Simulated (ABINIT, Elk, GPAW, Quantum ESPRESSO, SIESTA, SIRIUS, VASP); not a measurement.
## ZrB: programs and potentials compared

```
Zr B
1.0
     0.00000    2.32500    2.32500
     2.32500    0.00000    2.32500
     2.32500    2.32500    0.00000
Zr B
1 1
Direct
  0.99841 0.00989 0.00417
  0.50243 0.49132 0.51522
```

Atoms were shifted at random by some hundredths of an Å from the given cell, which wasn't relaxed again for these runs.

Alike in all runs: task single point; functional PBEsol; k mesh 10 × 10 × 10; occupations fermi-dirac, width 0.05 eV; no spin polarisation; no spin-orbit coupling. Pressure is positive in compression and, in plane waves, holds the error of the finite cutoff.

```csv
program and potentials,plane-wave cutoff (eV),notes,band gap (eV),pressure (GPa),largest force (eV/Å),energy over the undisturbed cell (meV/atom)
"GPAW, PAW data sets generated for this functional",800,-,no gap,28.72,0.500,6.32
"SIRIUS, PseudoDojo 0.4.1 PBEsol standard (scalar relativistic)",1054,-,no gap,29.50,0.507,6.40
"VASP, PBE PAW files B, Zr_sv, 520 eV",520,potentials made for PBE,no gap,29.64,0.506,-
"Quantum ESPRESSO, GBRV 1.5 PBEsol",612,-,no gap,29.25,0.504,6.36
"ABINIT, PseudoDojo NC SR PBEsol v0.4.1 standard",1034,-,no gap,29.49,0.507,6.40
"Elk, all-electron APW+lo",-,-,no gap,-,0.515,-
"SIESTA, files PseudoDojo sr-pbesol-0.4.1-standard, DZP (energy shift 0.003 Ry; two zetas on semicore shells)",-,atomic basis,no gap,30.65,0.543,6.91
```

Force on atom 2 (B), eV/Å:

```json
{"program and potentials": "GPAW, PAW data sets generated for this functional", "x": "0.169", "y": "-0.339", "z": "0.327"}
{"program and potentials": "SIRIUS, PseudoDojo 0.4.1 PBEsol standard (scalar relativistic)", "x": "0.171", "y": "-0.343", "z": "0.331"}
{"program and potentials": "VASP, PBE PAW files B, Zr_sv, 520 eV", "x": "0.170", "y": "-0.343", "z": "0.331"}
{"program and potentials": "Quantum ESPRESSO, GBRV 1.5 PBEsol", "x": "0.170", "y": "-0.341", "z": "0.329"}
{"program and potentials": "ABINIT, PseudoDojo NC SR PBEsol v0.4.1 standard", "x": "0.171", "y": "-0.343", "z": "0.331"}
{"program and potentials": "Elk, all-electron APW+lo", "x": "0.173", "y": "-0.349", "z": "0.337"}
{"program and potentials": "SIESTA, files PseudoDojo sr-pbesol-0.4.1-standard, DZP (energy shift 0.003 Ry; two zetas on semicore shells)", "x": "0.183", "y": "-0.368", "z": "0.355"}
```

None finds a gap. The pressure spans 28.72 (GPAW, PAW data sets generated for this functional) to 30.65 GPa (SIESTA, files PseudoDojo sr-pbesol-0.4.1-standard, DZP (energy shift 0.003 Ry; two zetas on semicore shells)). The cell lies far from this level's equilibrium. Rows in atomic bases carry the error of their basis and grid, which can be large.

The functional is the same throughout but for its coding, so the spread measures potentials, basis and numerics; runs on potential files found faulty are left out.

Wall time with 2 atoms in the input: PBEsol single point in Quantum ESPRESSO, 46 s on 2 MPI ranks. The hosts were shared with other jobs, which can slow a run. Quantum ESPRESSO was version 7.5.
